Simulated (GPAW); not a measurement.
The system is ZnS (Wurtzite-2H).

```
Zn S
1.0
     3.81100    0.00000    0.00000
    -1.90550    3.30042    0.00000
     0.00000    0.00000    6.23400
Zn S
2 2
Direct
  0.66667 0.33333 0.50000
  0.33333 0.66667 0.00000
  0.66667 0.33333 0.88500
  0.33333 0.66667 0.38500
```

- Program: GPAW 26.7.0
- Task: relaxation of cell and atoms
- Functional: PBEsol
- Potentials or basis: PAW data sets generated in the run's folder for this functional
- Cutoff: 600 eV
- Basis: pw
- k mesh: 6 × 6 × 3
- Occupations: fermi-dirac, width 0.05 eV
- Spin: no spin polarisation

At the start: pressure -1.3 GPa; volume 19.60 Å³/atom.

Question: How do energy, volume and symmetry change on relaxing?

Answer: Over 9 steps the energy falls by 6.8 meV/atom and the volume is 19.21 Å³/atom (-2.0 %); space group P6_3mc (No. 186, to 0.05 Å).

Step by step:
```
step  energy change (eV)  largest force (eV/Å)  pressure (GPa)  volume (Å³)
   1              0.0000                0.3126           -1.29        78.41
   2             -0.0067                0.2719           -1.21        78.28
   3             -0.0242                0.0946           -0.36        77.29
   4             -0.0257                0.0013           -0.52        77.44
   5             -0.0259                0.0020           -0.45        77.37
   6             -0.0269                0.0027            0.10        76.82
   7             -0.0270                0.0085            0.12        76.80
   8             -0.0270                0.0173            0.12        76.80
   9             -0.0272                0.0197            0.09        76.83
```

Final structure:
```yaml
crystal:
  lattice:
    - [3.78306, 0.00000, 0.00000]
    - [-1.89153, 3.27623, 0.00000]
    - [0.00000, 0.00000, 6.19863]
  atoms:
    - { symbol: Zn, position: [0.66667, 0.33333, 0.50502] }
    - { symbol: Zn, position: [0.33333, 0.66667, 0.00501] }
    - { symbol: S, position: [0.66667, 0.33333, 0.87999] }
    - { symbol: S, position: [0.33333, 0.66667, 0.37999] }
```

Caveat: the real-space grid changes only in steps as the cell moves.

Cost: the PBEsol cell relaxation behind this (4 atoms in its input) took 7.3 min (wall time) on one thread of Intel Xeon at 2.5 GHz (Skylake/Cascade Lake). The host was shared with other jobs, which can slow a run.
